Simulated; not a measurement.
Relaxed bulk SiO2:

```cif
data_structure
_symmetry_space_group_name_H-M 'I-42d'
_symmetry_Int_Tables_number 122
_cell_length_a 5.0267
_cell_length_b 5.0267
_cell_length_c 7.3788
_cell_angle_alpha 90.000
_cell_angle_beta 90.000
_cell_angle_gamma 90.000
_cell_volume 186.45
loop_
_atom_site_label
_atom_site_type_symbol
_atom_site_symmetry_multiplicity
_atom_site_Wyckoff_symbol
_atom_site_fract_x
_atom_site_fract_y
_atom_site_fract_z
_atom_site_occupancy
Si1 Si 4 a 0.00000 0.00000 0.00000 1
O1 O 8 d 0.25000 0.59201 0.37500 1
```

Miller indices refer to the conventional cell of I-42d (No. 122), a = 5.027 Å, b = 5.027 Å, c = 7.379 Å, α = 90.00°, β = 90.00°, γ = 90.00°. The bulk's gap is 5.73 eV.

The (101) slab of 11 planes, 9.3 Å thick with 15 Å of vacuum as cut; outer planes SiO (top) and SiO (bottom).

All numbers below come from DFT PBE, scalar-relativistic, plane waves, PAW. Settings: cutoff 420 eV, Γ-centred mesh 6×6×1 on the computed 17-atom cell, Gaussian smearing of 0.05 eV; no spin polarisation. The cell repeats along c with a dipole correction in the vacuum.

The slab isn't stoichiometric (Si6O11), so its surface energy depends on the chemical potentials; it is given with the excess atoms taken from the element's standard state, a limit at which the compound may itself be unstable, so the figure can be too low. This cut of an insulator is polar or leaves open shells, so the slab is metallic here; real surfaces compensate by reconstruction or adsorbates.

Results for the relaxed slab:

For the relaxed slab, the surface energy with the excess atoms taken from the elements is 1.69 J/m² and the gap of the slab on the mesh is none (metal or semimetal). The work function is 4.88 eV.

Relaxation lowers the energy by 0.017 J/m² a face; the largest move is 0.134 Å.

```csv
plane (bottom to top),atoms,"spacing to next, bulk (Å)",relaxed (Å),change (%),rumpling (Å)
1,SiO,0.451,0.481,+6.8,0.213
2,O,0.451,0.378,-16.1,0.000
3,SiO,1.626,1.685,+3.6,0.220
4,O,1.626,1.627,0.0,0.000
5,SiO,0.451,0.450,-0.1,0.137
6,O,0.451,0.451,-0.1,0.000
7,SiO,1.626,1.627,0.0,0.137
8,O,1.626,1.685,+3.6,0.000
9,SiO,0.451,0.378,-16.1,0.220
10,O,0.451,0.481,+6.8,0.000
11,SiO,,,,0.213
```

Spin polarisation was left out, and a magnetic state may lie lower.

The reference crystal is a form of SiO2, which isn't its usual structure.

Cost: 5 of the runs behind this (inputs of 2 to 17 atoms) took 1.4 s to 6.9 min of wall time each (median 39 s), on 1 to 2 threads of Arm Neoverse V1 (where recorded). Among them: PBE cell relaxation (6 atoms), 17 s on one thread; PBE single point (17 atoms), 66 s on 2 threads; PBE relaxation (17 atoms), 6.9 min on 2 threads. Launch command of the longest: `dft run input.yaml --threads 2 --pin off --max-ram 5120MiB --backend cpu --events-out ev --progress --plain --runs-dir out`. This isn't a like-for-like benchmark. Some hosts were shared with other jobs. The program was a development build.
